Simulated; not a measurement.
**What DFT gives for EuSe**

```xyz
2
Lattice="0.0000 3.0619 3.0619 3.0619 0.0000 3.0619 3.0619 3.0619 0.0000" Properties=species:S:1:pos:R:3 pbc="T T T"
Se    3.0619    3.0619    3.0619
Eu    0.0000    0.0000    0.0000
```

Level: PBE, spin-orbit coupling; 420 eV; 7×7×7 Γ-centred mesh; fermi-dirac occupations (width 0.1 eV); the program, fixed geometry.

Magnetic state (reached from a saved solution, and it need not be the lowest): Eu2 along (-0.59, 0.54, -0.60).

**Electronic structure.** It is a metal, with about 1.2 states/eV a cell as the mean within 0.25 eV of the Fermi level, mostly Eu f (78 %) and Eu d (18 %).
**Charges.** Bader charges in e: Eu +1.41, Se -1.41. In the mean Eu gives up most and Se takes most.
**Stress.** The pressure is -0.7 GPa (compression positive), so with the atoms held at these fractions the cell would first shrink.
**Moments.** Eu2 6.83 μB of spin moment in Bader basins; net size 6.91 μB a cell.

Origin: a database entry at a rescaled volume. Caveats: the SCF threshold is loose for a stress; f shells without a U or exact exchange are poorly placed.

Cost: the run behind this (2 atoms in its input) took 2.5 min (wall time) on 2 threads (processor not recorded). The program was a development build.
